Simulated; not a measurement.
LuP5

Method: r²SCAN, scalar-relativistic; no spin polarisation; PAW, 500 eV, Γ-centred 6×4×6 mesh, 0.05 eV Gaussian smearing; PAW files: the program's generated set soft_2.

```cif
data_structure
_symmetry_space_group_name_H-M 'P2_1/m'
_symmetry_Int_Tables_number 11
_cell_length_a 4.9101
_cell_length_b 9.2928
_cell_length_c 5.2925
_cell_angle_alpha 90.000
_cell_angle_beta 102.490
_cell_angle_gamma 90.000
_cell_volume 235.77
loop_
_atom_site_label
_atom_site_type_symbol
_atom_site_symmetry_multiplicity
_atom_site_Wyckoff_symbol
_atom_site_fract_x
_atom_site_fract_y
_atom_site_fract_z
_atom_site_occupancy
Lu1 Lu 2 e 0.99969 0.75000 0.34688 1
P1 P 2 e 0.27229 0.75000 0.88936 1
P2 P 4 f 0.61597 0.59340 0.95670 1
P3 P 4 f 0.71627 0.52810 0.59561 1
```

The chain of runs began from a structure of the Materials Project database, expanded in volume; all values here are this work's own. Such entries can be computed or ordered models and not known phases.

The cell above was scaled in volume, and shape and atoms were relaxed at each volume within its symmetry. Energies are counted from the cell above.

```tsv
V (Å³/atom)	ΔE (meV/atom)	P from the stress (GPa)
18.862	7.56	3.14
19.255	1.87	1.52
19.648	0.00	0.04
20.041	1.60	-1.32
20.434	6.38	-2.55
21.023	18.85	-4.19
```

Question: Do the energies and the pressures agree? Compare −ΔE/ΔV between neighbouring points (1 meV/Å³ = 0.1602 GPa) with the mean of their pressures.

Answer: 
```csv
interval (Å³/atom),−ΔE/ΔV (GPa),mean P (GPa)
18.86 to 19.25,2.3,2.3
19.25 to 19.65,0.8,0.8
19.65 to 20.04,-0.7,-0.6
20.04 to 20.43,-1.9,-1.9
20.43 to 21.02,-3.4,-3.4
```
They differ by 0.02 GPa at most.

Question: What do the two routes give for V0, B0 and B0′?

Answer: A third-order Birch–Murnaghan fit of the energies: V0 = 19.66 Å³/atom, B0 = 71 GPa, B0′ = 3.7. A polynomial of P in ln V, with B = −dP/d ln V at P = 0: V0 = 19.66 Å³/atom, B0 = 71 GPa, B0′ = 3.6.

B0·V0 = 70.7 GPa × 19.66 Å³ = 8.67 eV/atom sets the scale: near the minimum ΔE ≈ ½ B0 V0 x², with x = V/V0 − 1, and a pressure of 0.7 GPa squeezes the volume by about 1 %. At the ends of the curve: x = −4.0 % predicts 7.1 meV/atom and the run gives 7.6; x = +7.0 % predicts 20.9 meV/atom and the run gives 18.9. Compression costs more and expansion less than the parabola says, since the crystal stiffens as it shrinks; B0′ measures that.

Scalar-relativistic only: spin–orbit splittings of the heavy atoms' levels are missing.

The energies and stresses describe the same smooth equation of state, with an equilibrium volume of 19.66 Å³/atom and a bulk modulus of 71 GPa. LuP5 is thus moderately stiff, far softer than a dense, fully covalent framework. The coordinates suggest a Zintl picture: trivalent lutetium donates its valence electrons to a covalently bonded phosphorus network, in which the atoms lacking one bond relative to neutral phosphorus carry the negative charge. Compression can probably be taken up largely by changes in P–P–P angles, torsions and the more ionic Lu–P contacts, while the strong P–P bonds shorten little. The stiffening on compression follows from short-range repulsion, which rises faster than the attraction as ions and lone pairs are pushed together. Nothing in the curve points to an abrupt change of bonding within the sampled range and symmetry. Without the relaxed cell shapes and bond lengths at each volume, however, this division between stiff and soft units remains an inference.

Wall time of the runs with 12 atoms in the input, where recorded: r2SCAN single point, 49 s; r2SCAN fixed-volume relaxation (5 runs), 48 to 58 s each. They ran on 4 threads of AMD EPYC 9R45 (Zen 5). Launch command: `dft run input.yaml --threads 4 --pin off --max-ram 8192MiB --backend cpu --events-out ev --progress --plain --runs-dir out`. This isn't a like-for-like benchmark. The hosts were shared, and the program was a development build.
